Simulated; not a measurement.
Field gradients of LiHS from run to run

Cell of run 1: a structure deposited in the COD, atoms as given.

```cif
data_LiHS
_symmetry_space_group_name_H-M 'Pmc2_1'
_symmetry_Int_Tables_number 26
_cell_length_a 6.1493
_cell_length_b 3.9379
_cell_length_c 7.8337
_cell_angle_alpha 90.000
_cell_angle_beta 90.000
_cell_angle_gamma 90.000
loop_
_atom_site_label
_atom_site_type_symbol
_atom_site_symmetry_multiplicity
_atom_site_Wyckoff_symbol
_atom_site_fract_x
_atom_site_fract_y
_atom_site_fract_z
Li Li 4 c 0.2502 0.5005 0.7486
H5 H 2 a 0.0000 0.9859 0.4339
H7 H 2 b 0.5000 0.1245 0.9996
S9 S 2 b 0.5000 0.4667 0.9998
S11 S 2 a 0.0000 0.9976 0.2621
```

One atom of each set is listed.

Relaxed positions (PBE, cell held):

Li (0.2497, 0.4988, 0.7483)
H5 (0.0000, 0.9983, 0.4348)
H7 (0.5000, 0.1247, 0.9999)
S9 (0.5000, 0.4685, 0.9995)
S11 (0.0000, 0.0011, 0.2619)

All runs are DFT with the program (plane waves and PAW, scalar-relativistic unless spin–orbit coupling is named, Γ-centred meshes, Fermi–Dirac smearing where given) in this cell.

Run 1: PBE, atoms as given; 420 eV, 5×7×4 k-points, smearing 0.02 eV.
Run 2: PBE, atoms relaxed; 420 eV, 5×7×4 k-points, smearing 0.02 eV.
Run 3: r2SCAN, at the relaxed atoms; 500 eV, 5×7×4 k-points, smearing 0.02 eV.

Problem. What does each run give, and what moves the gradients most?

Solution. 

```csv
run,H5 V_zz (η),S9 V_zz (η),S11 V_zz (η)
1,2.25 (0.02),17.53 (0.12),17.42 (0.13)
2,2.16 (0.02),17.73 (0.11),17.68 (0.13)
3,2.15 (0.02),17.98 (0.09),17.93 (0.11)
```

V_zz in 10²¹ V/m²; 3 of the 5 sets of like atoms are followed. Against run 1, the gradient tensors on these sites move by at most 0.82 in run 2 (S11), 0.91 in run 3 (S11). Taken one at a time, the positions of the atoms (as given or relaxed) move the tensors on these sites by up to 0.82 (largest principal value of the change, on S11), the functional (r2SCAN with its higher cutoff) by 0.32 (S11).

In run 3 the atoms aren't at the calculated equilibrium (largest force 0.26 eV/Å).

Run times: 3 timed runs behind this (inputs of 12 atoms) took 43 to 91 s of wall time each, on one thread of Arm Neoverse N1. Launch command: `dft run input.yaml --threads 1 --pin off --max-ram 2560MiB --backend cpu --events-out ev --progress --plain --runs-dir out`. The hosts were shared with other jobs. The program was a development build.
